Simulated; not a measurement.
Ca$_{2}$AsI: frozen-core PAW against all-electron methods

```yaml
crystal:
  lattice:
    - [2.24162, 1.29420, 7.57572]
    - [-2.24162, 1.29420, 7.57572]
    - [0.00000, -2.58840, 7.57572]
  atoms:
    - { symbol: Ca, position: [0.23130, 0.23130, 0.23130] }
    - { symbol: Ca, position: [0.76870, 0.76870, 0.76870] }
    - { symbol: As, position: [0.50000, 0.50000, 0.50000] }
    - { symbol: I, position: [0.00000, 0.00000, 0.00000] }
```

Atom numbers follow the list: Ca1, Ca2, As3, I4.

The conventional cell has a = 4.483 Å, b = 4.483 Å, c = 22.727 Å, α = 90.00°, β = 90.00°, γ = 120.00°. Ca (atom 1) has 3 As at 2.98 Å as nearest neighbours. As (atom 3) is surrounded by 6 Ca at 2.98 Å. Around I (atom 4) lie 6 Ca at 3.48 Å.

The geometry is COD entry 1538039, unchecked; take it as a test cell. The listed cell was then made from it by scaling, straining or moving an atom.

No spin–orbit coupling, which matters for the heavy atoms here.

Methods: DFT, PBEsol, PAW with the program's default frozen-core files, scalar-relativistic; DFT, PBEsol, all-electron PAW with datasets made for the crystal, scalar-relativistic; DFT, PBEsol, all-electron LAPW, scalar-relativistic.

For PAW: a Γ-centred 7×7×7 k mesh, Fermi–Dirac smearing of 0.03 eV, cutoff 420 eV, no spin polarisation; the PAW files were made with PBE, and the program remakes their frozen cores for this functional. The crystal-made all-electron datasets (AE datasets) take a cutoff of 280 eV at this cell. LAPW targets a basis error of 1 meV/atom. The runs share mesh, smearing and spin set-up. Plane-wave (PAW) pressures include the program's estimate of the Pulay term.

Stress and pressure are positive in compression.

The change that made this cell: volume scaled by 1.06.

Spin–orbit coupling is left out, which moves gradients at and beside heavy atoms by some per cent and at worst by a factor of two.

```json
{"quantity": "pressure (GPa)", "PAW": "-3.10", "AE datasets": "-3.10", "LAPW": "-3.10"}
{"quantity": "stress xx (GPa)", "PAW": "-3.28", "AE datasets": "-3.29", "LAPW": "-3.28"}
{"quantity": "stress zz (GPa)", "PAW": "-2.72", "AE datasets": "-2.73", "LAPW": "-2.72"}
{"quantity": "force on Ca1, z (eV/Å)", "PAW": "-0.231", "AE datasets": "-0.232", "LAPW": "-0.232"}
{"quantity": "band gap (eV)", "PAW": "1.599", "AE datasets": "1.598", "LAPW": "1.549"}
{"quantity": "field gradient Vzz at Ca1 (10²¹ V/m²)", "PAW": "1.56", "AE datasets": "1.56", "LAPW": "–"}
{"quantity": "field gradient Vzz at As3 (10²¹ V/m²)", "PAW": "2.09", "AE datasets": "2.11", "LAPW": "–"}
{"quantity": "field gradient Vzz at I4 (10²¹ V/m²)", "PAW": "3.18", "AE datasets": "3.20", "LAPW": "–"}
```

PAW's pressure differs from the LAPW value by about 0.01 GPa or less. Datasets made for the crystal and LAPW share parts of one code, so their agreement isn't an independent check.

Time and hardware: 3 timed runs behind this (inputs of 4 atoms) took 11 to 37 s of wall time each, on one thread of Arm Neoverse V2. Launch command: `dft run input.yaml --threads 1 --pin off --max-ram 4096MiB --backend cpu --events-out ev --progress --plain --runs-dir out`. The hosts were shared with other jobs. The program was a development build.
